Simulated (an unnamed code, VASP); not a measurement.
**Cross-check of B26P26C (V_B-C_P) between VASP and the unnamed code**

Aim: how closely do two programs agree when they are given the same cell, functional and k mesh? The cell is taken from a series of runs on this material, whose earlier steps may have relaxed, scaled, displaced or heated it; both programs get it as it stands.

Calculated with the unnamed code; plane waves, with VASP 6.6.1 beside it; r2SCAN.

### Step 1. The starting structure

The cell holds 53 atoms: 26 B, 26 P and 1 C. Its edges and angles: a = 9.623 Å, b = 9.623 Å, c = 9.623 Å, α = 60.0°, β = 60.0°, γ = 60.0°. It derives from BP (BP (F-43m)). Nearest the centre at fractional (0.625, 0.292, 0.625): C53 at 1.43 Å, B15 at 2.28 Å, B23 at 2.28 Å, B21 at 2.29 Å, P39 at 2.57 Å, P37 at 2.57 Å, P45 at 2.58 Å, P31 at 3.30 Å. The cell carries charge +1.

Coordinates:

```xyz
53
Lattice="0.0000 6.8046 6.8046 6.8046 0.0000 6.8046 6.8046 6.8046 0.0000" Properties=species:S:1:pos:R:3 pbc="T T T"
B     6.8062    6.8105    0.0081
B     9.0701    2.2759    6.8116
B     4.5525   11.3249    6.7916
B     2.2758    0.0179    2.2820
B     4.5523    9.0605    9.0568
B     6.8314    4.5545    2.2861
B     4.5374    0.0079    4.5441
B     6.8062    2.2769    4.5418
B     9.0801    4.5509    4.5538
B     6.8052    2.2759    9.0767
B     9.0630    4.5339    9.0692
B    11.3293    6.8000    9.0653
B     9.0502    9.0607    4.5588
B     4.5250    4.5297    4.5312
B     6.6372    6.9198    4.6506
B    11.3398    9.0815    6.8127
B     6.8047    4.5413    6.8115
B     9.0498    6.8278    6.7917
B     6.7853   11.3255    4.5587
B     9.0589    6.8001   11.3356
B     4.6439    8.9129    4.6505
B     9.0839   11.3593    6.8379
B     4.6442    6.9201    6.6441
B     4.5471    4.5509    9.0866
B     6.7849    6.8277    9.0567
B     9.0836    9.1064    9.0903
P     3.3938    3.4113    3.4000
P     5.6384    5.6847    3.4158
P     7.8898    7.9490    3.4328
P     5.6687    3.4051    5.6754
P     7.8894    5.7022    5.6799
P    10.2083    7.9457    5.6769
P     7.9286    3.3997    7.9352
P    10.1983    5.6689    7.9464
P    12.4733    7.9441    7.9410
P     3.4095    5.6849    5.6442
P     8.0045   10.2800    5.6530
P     5.6733    5.7023    7.8961
P     8.0028    7.9234    8.0099
P    10.2252   10.2219    7.9531
P     7.9403    5.6692   10.2044
P    10.2139    7.9134   10.2203
P    12.4784   10.1647   10.2377
P     3.4267    7.9492    7.8961
P     5.6484   10.2783    8.0100
P     7.9465   12.5007    7.9532
P     5.6702    7.9457   10.2151
P     7.9467   10.2219   10.2321
P    10.2074   12.4827   10.2140
P     7.9345    7.9440   12.4799
P    10.2312   10.1646   12.4849
P    12.4750   12.4835   12.4816
C     5.4090    7.6849    5.4158
```

### Step 2. The unnamed code: single point, r2SCAN

The unnamed code runs on its PAW soft_1 files.

With cell and atoms fixed, the geometry can't cause a difference; cores, projectors, grids and the points listed under the comparison can.

Input file input.yaml:

```yaml
crystal:
  checkpoint: "../qp1_M1.relax.run"
  host: checkpoint
total_charge: 1
basis:
  ecutwfc: 500
  xc_grid: 2
hamiltonian:
  xc: r2scan
  pseudopotentials: { kind: paw, paw: { folder: soft_1 } }
kpoints:
  mp_grid: { grid: [2, 2, 2], shift: [0.5, 0.5, 0.5] }
magnetization:
  spin_polarized: true
  initial_magnetization: 1
  spin_locking: { lock_magnetization: hard }
scf:
  occupations: { method: fermi_dirac, width: 0.01 }
  max_iter: 80
output:
  forces: true
  eigenvalues: true
  charged_corrections:
    epsilon: 9.31
    static_epsilon: 9.42
    defect_position: [0.625, 0.291667, 0.625]
  eigenstates: { localisation: true }
  populations: true
  efg: {}
checkpoint:
  read: "../qp1_M1.relax.run"
  write: "../qp1_M1.point.run"
  compress: false
  write_wavefunctions: false
  write_every: 100000
```

Command:

```bash
> dft run input.yaml --threads 4 --pin off --max-ram 7536MiB --backend cpu --events-out ev --progress --plain --runs-dir out
```

Numbers of over 12 decimals in the logs are rounded to 6 here.

Log:

```text
Warning: This run holds its total moment fixed (magnetization.spin_locking.lock_magnetization: hard) and mixes its density by anderson or broyden (scf.mixing.algorithm, typed or taken by auto). Slabs with a fixed moment have converged under broyden above another state at the same moment, at the default mixing steps and at smaller ones, and under scf.lower_state_search: standard, light or off a state that such a mixer [...]
crystal.checkpoint: the structure is that of <dir>, a `relax` run, at its step 6: its result, under r2scan at a charge of 1 e; 53 atoms read, 0 with a starting moment; crystal.structure_sha256 for this input is
Engine: dft, aarch64-unknown-linux-gnu
Pseudopotentials: kind: paw
Pseudopotential: B, paw, valence charge 3, recommended cutoff 500 eV (meta_gga), soft_1/B.paw
Pseudopotential: P, paw, valence charge 5, recommended cutoff 500 eV (meta_gga), soft_1/P.paw
Pseudopotential: C, paw, valence charge 4, recommended cutoff 500 eV (meta_gga), soft_1/C.paw
Functional definition: r2SCAN
  parameter k0 = 0.174
  parameter k1 = 0.065
  parameter a1 = 4.9479
  exchange = r2scan_x(k0 = k0, k1 = k1, a1 = a1)
  correlation = r2scan_c
Crystal: 53 atoms, lattice volume = 630.129 Å³
Basis set: ecut = 500 eV, 16049 PW (Γ), exchange–correlation on 144×144×144 points (8 copies of the dense FFT grid, shifted against one another)
Bands: 159, of which v1, the nominal top of the filled ones, is band 106 counted from 1 (105 counted from 0)
Symmetry: 1 space group operations
Space group: P1 (ITA 1), of the structure as read, at distance tolerance 8.6e-5 Å
Magnetic group: BNS 1.1 (UNI 1), of the structure as read, at distance tolerance 8.6e-5 Å
k-points: 4 of 8 (time reversal used)
Non-local potential: B, projectors of the file, l = 0: 2, l = 1: 2, l = 2: 1
Non-local potential: P, projectors of the file, l = 0: 2, l = 1: 2, l = 2: 1
Non-local potential: C, projectors of the file, l = 0: 2, l = 1: 2, l = 2: 1
PAW form: soft (Blöchl's): semilocal exchange-correlation on the pseudo side does not see the compensation charge
PAW frozen core: B, regenerated for the run's functional (the file was generated under x = pbe(κ = 0.804, μ = 0.219515), c = pbe(β = 0.066725))
PAW frozen core: P, regenerated for the run's functional (the file was generated under x = pbe(κ = 0.804, μ = 0.219515), c = pbe(β = 0.066725))
PAW frozen core: C, regenerated for the run's functional (the file was generated under x = pbe(κ = 0.804, μ = 0.219515), c = pbe(β = 0.066725))
PAW one-centre angular grid: B, 302 points (default); XC on 223 of its mesh's 2233 points in the sphere
PAW one-centre angular grid: P, 302 points (default); XC on 160 Gauss nodes
PAW one-centre angular grid: C, 302 points (default); XC on 219 of its mesh's 2255 points in the sphere
Initial density: read from a saved state, or passed on in memory by an earlier SCF of this step, an earlier step, the calling program or the single point that the run made first
Stability of the state it starts from, as read at its close in the collinear treatment: not read, because the mixer in use, unlike msr1, does not test its closes by its own steps (another_mixer); its run was given moments
Starting moments: Σ|m| = 1 μB on 53 of 53 sites; this step starts from the density that it was given
Initial wavefunctions: those read from a saved state, or passed on in memory by an earlier step or the calling program
Functional: x = r2scan, c = r2scan; τ floored in thin density (d = 2e-4 eV/Å³)
iter 1 solved again at ethr=1.44e-6 eV; its pass at ethr=3.10e-3 eV (dr2=3.04e-3 eV) is discarded
SCF iter   1: F=—  HF=-24089.548344 eV  |F-HF|=—  |Δ(HF+E_count)|=         —  Δρ=2.92e-4 (↑2.92e-4 ↓1.65e-4)  dr2=3.04e-3  dr2_τ=1.55e-5  dr2_m=1.28e-4  M=1.000 μB ∫|m|=1.130 μB  β_m=1.20  ethr=1.44e-6  ⟨swp⟩=1.0  Hψ=3536  notcnv=0
preconditioner: auto → Resta (q_TF=auto, 2.274 Å⁻¹)  ε∞=4.6  [insulator: Δε(μ)=0.051 eV  Ē_g=11.252 eV  σ=0.010 eV  W_gap=0.83  n_scr=136 (ndim 8)  ℏωp=21.5 eV  f_vac=0.000  D(μ)=12.94/eV (n_scr^D=64)  ε∞_Penn≈4.6]
spin=Collinear: Resta preconditioning applied to the charge; magnetization (m = ρ↑ − ρ↓) channel mixes plain (no charge-response kernel on spin).
SCF iter   2: F=—  HF=-24089.548275 eV  |F-HF|=—  |Δ(HF+E_count)|=   6.93e-5  Δρ=1.93e-4 (↑1.93e-4 ↓7.28e-5)  dr2=9.94e-4  dr2_τ=4.78e-6  dr2_m=3.84e-5  M=1.000 μB ∫|m|=1.122 μB  β_m=1.20  ethr=1.44e-6  ⟨swp⟩=2.5  Hψ=1850  notcnv=0  κ⁻¹=1.0e0(r=1)
[...]
electrostatic potential = -325.264621 V   contact ρ = 485.121941 e/Å³   contact ρ_s (e/Å³): all electrons -0.001320, valence -0.000357
  atom  53  P  V_zz =    -0.403178   η = 0.8822   by run symmetry: allowed
            electrostatic potential = -1494.700384 V   contact ρ = 16084.111960 e/Å³   contact ρ_s (e/Å³): all electrons +0.019030, valence +0.017297
--- Charged-cell corrections in eV (Makov–Payne, q = +1.000 e, ε = 9.310 of the electrons, 9.420 with the ions) ---
  F (periodic)     = -24089.556520  (uncorrected; the corrections below are reported, never added to it)
  E_corr1          = +0.260537  (monopole, q²α_M/2εL)
  F Makov-Payne    = n/a  (the rows are of the electrons' constant alone; dft place-levels tells what screens the charge)
  no potential alignment in this run, which stands beside a crystal: run the host's input off dft write-host-input, and read the two finished runs by dft place-levels (neither reads a slab, a wire or a sheet, whose cell leaves a vacuum)
--- Band table (eV; the first three rows and the last of 8) ---
  k-point 0 ↑: bands = [... 102 lower, 7.6182, 8.2644, 8.2852, 9.3035, 9.3754, 9.4628, 10.8674, 10.8703, ... 49 higher]
  k-point 1 ↑: bands = [... 102 lower, 7.5753, 7.6729, 8.0763, 8.1352, 9.2312, 9.6401, 10.8110, 11.5493, ... 49 higher]
  k-point 2 ↑: bands = [... 102 lower, 7.5757, 7.6723, 8.0766, 8.1348, 9.2306, 9.6400, 10.8115, 11.5494, ... 49 higher]
  k-point 3 ↓: bands = [... 102 lower, 7.5930, 7.8003, 8.1207, 8.3816, 9.7031, 9.7279, 10.8314, 11.5661, ... 49 higher]
--- Löwdin populations: 53 sites ---
  site symbol       q [e]    m [muB]
     0      B      3.6241     0.0030
     1      P      4.2661     0.0229
     2      B      3.6263     0.0045
     3      P      4.2615     0.0092
     4      B      3.6052     0.0042
     5      P      4.3191     0.0046
     6      B      3.6008     0.0026
     7      P      4.2799     0.0050
     8      B      3.6053     0.0042
     9      P      4.3191     0.0046
    10      B      3.6145    -0.0012
    11      P      4.2755     0.0086
    12      B      3.6204    -0.0002
    13      P      4.2709     0.0043
    14      B      3.6241     0.0030
    15      P      4.2662     0.0229
    16      B      3.6007     0.0026
    17      P      4.2800     0.0050
    18      B      3.6260     0.0044
    19      P      4.2620     0.0179
    20      B      3.6287    -0.0003
    21      C      4.0870     0.0158
    22      B      3.6355     0.0008
    23      P      4.4348     0.2992
[...]
45      P      4.2738     0.0047
    46      P      4.2854     0.0048
    47      B      3.6007     0.0019
    48      P      4.2789     0.0034
    49      B      3.6066     0.0102
    50      P      4.3188     0.0040
    51      B      3.6153    -0.0057
    52      P      4.2751     0.0053
  spilling = 0.008214 (of n_electrons = 211.000000)
```

Elapsed: 12 min, on 4 threads of Arm Neoverse V2, shared host; peak memory 4 GiB.

### Step 3. VASP: single point, r2SCAN

The same cell, functional, mesh and smearing now go to VASP, with its own data sets.

Lines of VASP's logs that name or quote its potential files are left out.

Input file INCAR:

```
SYSTEM = B26P26C
PREC = Accurate
ENCUT = 580
EDIFF = 1E-06
NELM = 200
ISMEAR = -1
SIGMA = 0.01
LREAL = Auto
ALGO = Normal
METAGGA = R2SCAN
LASPH = .TRUE.
NELECT = 211
NBANDS = 144
ISPIN = 2
MAGMOM = 0 0 0 0 0 0 0 0 0 0 0 0 0 0 0 0 0 0 0.01 0 0 0 0 0 0.01 0 0.01 0 0 0 0 0 0 0.01 0 0.01 0.1 0 0.1 0 0.02 0.01 0 0 0.04 0 0 0 0 0 0 0 0.01
LORBIT = 11
LWAVE = .FALSE.
LCHARG = .FALSE.
ISIF = 2
ISYM = 0
NUPDOWN = 1
GGA_COMPAT = .FALSE.
LMIXTAU = .TRUE.
KPAR = 4
```

Input file POSCAR:

```
B26P26C
1.0
    0.0000000000      6.8045562257      6.8045562257
    6.8045562257      0.0000000000      6.8045562257
    6.8045562257      6.8045562257      0.0000000000
B P C
26 26 1
Direct
    0.0009112616      0.0002750875      0.9999657470
    0.0012786489      0.9997556496      0.3331905679
    0.9966839191      0.0014051951      0.6676340323
    0.0017733735      0.3335960100      0.0008631627
    0.9967516136      0.3342337528      0.3347800665
    0.0006805838      0.3352889721      0.6686531937
    0.0010751502      0.6667219003      0.0000891124
    0.0009192030      0.6665503117      0.3336884904
    0.0018002022      0.6674219873      0.6669980178
    0.3341430552      0.9997670137      0.0003205226
    0.3336057263      0.9992077462      0.3326957293
    0.3333046078      0.9989358620      0.6660209161
    0.3357580617      0.3342093414      0.9958056050
    0.3332964731      0.3326088154      0.3323901888
    0.3624912438      0.3209665382      0.6544441813
    0.3346637697      0.6665326389      0.9999628444
    0.3341866528      0.6668277507      0.3331985278
    0.3357807075      0.6623249273      0.6676377446
    0.6685849122      0.0013608299      0.9958090191
    0.6669689699      0.9989198938      0.3323794770
    0.6554069530      0.0280255093      0.6544421367
    0.6696492066      0.3352582752      0.9997195569
    0.6554469838      0.3209781484      0.3615354411
    0.6679669082      0.6674073809      0.0008305818
    0.6686388726      0.6623379346      0.3347678890
    0.6696335736      0.6662871907      0.6686486070
    0.2511240236      0.2485459011      0.2502038551
    0.2543959551      0.2475973571      0.5810272600
    0.2565914092      0.2479013890      0.9115925099
    0.2506965082      0.5833558490      0.2497222601
    0.2566438295      0.5780809358      0.5813475689
    0.2508903966      0.5833935252      0.9168164711
    0.2502939634      0.9158662573      0.2493305523
    0.2510847463      0.9167277487      0.5820160902
    0.2506978398      0.9163108486      0.9167759527
    0.5819316040      0.2475443843      0.2535226253
    0.5825894458      0.2481780464      0.9281621113
    0.5823352668      0.5780728022      0.2556706893
    0.5827358724      0.5944012853      0.5816910999
    0.5841554109      0.5846387804      0.9180605529
    0.5829365201      0.9167071735      0.2502082397
    0.5819461360      0.9200266121      0.5810159706
    0.5822500055      0.9222803130      0.9115519786
    0.9125262221      0.2478860182      0.2556970659
    0.9287794096      0.2483743845      0.5817180465
    0.9190473521      0.2497572071      0.9180659370
    0.9178094121      0.5834058879      0.2498953864
    0.9190303599      0.5846760899      0.5831779440
    0.9177207212      0.5833368171      0.9167475665
    0.9177267892      0.9163296148      0.2497326132
    0.9124970228      0.9222885587      0.5812951018
    0.9177705521      0.9165236360      0.9168059600
    0.5651832256      0.2307181548      0.5641948961
```

Input file KPOINTS:

```
Points of the shifted mesh
8
Reciprocal
 0.2500000000  0.2500000000  0.2500000000 1
 0.2500000000  0.2500000000  0.7500000000 1
 0.2500000000  0.7500000000  0.2500000000 1
 0.2500000000  0.7500000000  0.7500000000 1
 0.7500000000  0.2500000000  0.2500000000 1
 0.7500000000  0.2500000000  0.7500000000 1
 0.7500000000  0.7500000000  0.2500000000 1
 0.7500000000  0.7500000000  0.7500000000 1
```

Potentials, in the order of the species: B, P and C (PBE family, release 64).

Command:

```bash
> mpirun -np 8 vasp_std
```

Log:

```text
[banner, memory and clock lines left out]
running    8 mpi-ranks, on    1 nodes
[...]
|                                                                             |
|           W    W    AA    RRRRR   N    N  II  N    N   GGGG   !!!           |
|           W    W   A  A   R    R  NN   N  II  NN   N  G    G  !!!           |
|           W    W  A    A  R    R  N N  N  II  N N  N  G       !!!           |
|           W WW W  AAAAAA  RRRRR   N  N N  II  N  N N  G  GGG   !            |
|           WW  WW  A    A  R   R   N   NN  II  N   NN  G    G                |
|           W    W  A    A  R    R  N    N  II  N    N   GGGG   !!!           |
|                                                                             |
|     For optimal performance we recommend to set                             |
|       NCORE = 2 up to number-of-cores-per-socket                            |
|     NCORE specifies how many cores store one orbital (NPAR=cpu/NCORE).      |
|     This setting can greatly improve the performance of VASP for DFT.       |
[...]
DAV:   5    -0.512113961233E+03   -0.55834E-01   -0.55690E-01  5736   0.152E+00BRMIX: very serious problems
 the old and the new charge density differ
 old charge density:   212.00000 new  211.00000
BRMIX: very serious problems
 the old and the new charge density differ
 old charge density:   212.00000 new  211.00000
BRMIX: very serious problems
 the old and the new charge density differ
 old charge density:   212.00000 new  211.00000
BRMIX: very serious problems
 the old and the new charge density differ
 old charge density:   212.00000 new  211.00000
    0.398E+01
DAV:   6    -0.482645011391E+03    0.29469E+02   -0.30891E+01  5488   0.127E+01    0.246E+01
DAV:   7    -0.457711837554E+03    0.24933E+02   -0.74079E+00  5464   0.688E+00    0.696E+00
DAV:   8    -0.461712272983E+03   -0.40004E+01   -0.73683E+00  5080   0.688E+00    0.264E+00
DAV:   9    -0.462111442812E+03   -0.39917E+00   -0.11682E+00  5184   0.326E+00    0.145E+00
[...]
DAV:  23    -0.462284568547E+03    0.58944E-05   -0.70119E-05  5848   0.171E-02    0.151E-02
DAV:  24    -0.462284562263E+03    0.62844E-05   -0.38361E-05  5648   0.137E-02    0.127E-02
DAV:  25    -0.462284562507E+03   -0.24425E-06   -0.60785E-06  4832   0.507E-03
   1 F= -.46228456E+03 E0= -.46228214E+03  d E =-.483880E-02  mag=     1.0000
```

Parts of OUTCAR (step 3):

```text
  FREE ENERGIE OF THE ION-ELECTRON SYSTEM (eV)
  ---------------------------------------------------
  free  energy   TOTEN  =      -462.2845625068 eV

  energy  without entropy=     -462.2797237025  energy(sigma->0) =     -462.28214310

 magnetization (x)
# of ion       s       p       d       tot
------------------------------------------
    1        0.000   0.001   0.000   0.001
    2        0.000   0.001   0.000   0.001
    3        0.002   0.002   0.000   0.004
    4       -0.000   0.001   0.000   0.001
    5        0.002   0.003   0.000   0.005
    6        0.000  -0.001   0.000  -0.001
    7       -0.000   0.000   0.000  -0.000
    8        0.000   0.001   0.000   0.001
    9       -0.000   0.001   0.000   0.001
   10        0.000   0.001   0.000   0.001
   11       -0.000  -0.000   0.000  -0.000
   12       -0.000  -0.001   0.000  -0.001
   13        0.002   0.003   0.000   0.004
[...]
--------------------------------------------------
tot          0.098   0.467   0.000   0.565

[... 1 further part left out ...]
```

The cell is charged against a uniform background.

The run ends at a pressure of -5.41 GPa, with forces up to 0.15 eV/Å.

### Step 4. Comparison

Known differences besides the potentials themselves: VASP starts from the moments at which the unnamed code ended; VASP keeps PBE cores, the unnamed code makes them for the functional; the cutoff is 500 eV in the unnamed code and 580 eV in VASP (PREC = Accurate, projectors in real space); site moments are counted in spheres of each program's own size. Total energies have different zeros and are not compared.

The two programs side by side:

```tsv
quantity	unnamed code	VASP	difference
total moment, fixed by the input (μB)	1.00	1.00	0.00
moment on P37 (μB)	0.10	0.14	-0.04
moment on P39 (μB)	0.10	0.13	-0.03
moment on P45 (μB)	0.04	0.12	-0.08
```

Forces on 7 of the 53 atoms, those with the largest forces and the largest differences (eV/Å; atoms numbered as in POSCAR):

```tsv
atom	unnamed code x, y, z	VASP x, y, z
B15	0.090, 0.083, 0.083	0.130, 0.044, 0.044
B19	0.155, 0.081, -0.052	0.075, 0.052, -0.016
B25	0.158, -0.047, 0.076	0.080, -0.007, 0.042
P28	-0.105, -0.076, -0.078	-0.098, -0.082, -0.079
P37	-0.156, -0.003, -0.043	-0.055, -0.042, -0.051
P39	-0.151, -0.054, 0.003	-0.056, -0.058, -0.026
P41	-0.225, -0.038, -0.038	-0.119, -0.039, -0.042
```

The forces differ by 24 meV/Å r.m.s., which is 56.9 % of the r.m.s. force of 0.042 eV/Å (both taken over all components). The cell carries a charge of +1 e against a uniform background, so its pressure also hangs on how the neutralising background is counted, and in a defect's cell a gap may be the spacing between its levels.

### Step 5. Summary of results

```
r.m.s. force difference (single point, r2SCAN) : 24 meV/Å
```

What this shows: The r.m.s. force difference is 24 meV/Å (single point, r2SCAN), beyond the 12 meV/Å picked in this series as the mark of a large difference. What causes the difference of the single point, r2SCAN pair stays open here. Such differences can come from data sets, numerical settings and the points named under the comparisons, not from the functional's error against experiment.

[Lines on the potential files, build, host, timing and source positions are cut from VASP's logs without a mark.]

[Logs are printed without paths, hosts, clocks, repeated set-up lines and the standing remarks that a program may print on its own settings, such as how far it seeks lower states.]

[Hosts, paths, dates, database ids (printed as entryN), source tags and the programs' standing remarks are cut or masked in the printed files.]

[VASP runs that did not converge can be left out without a line of their own.]
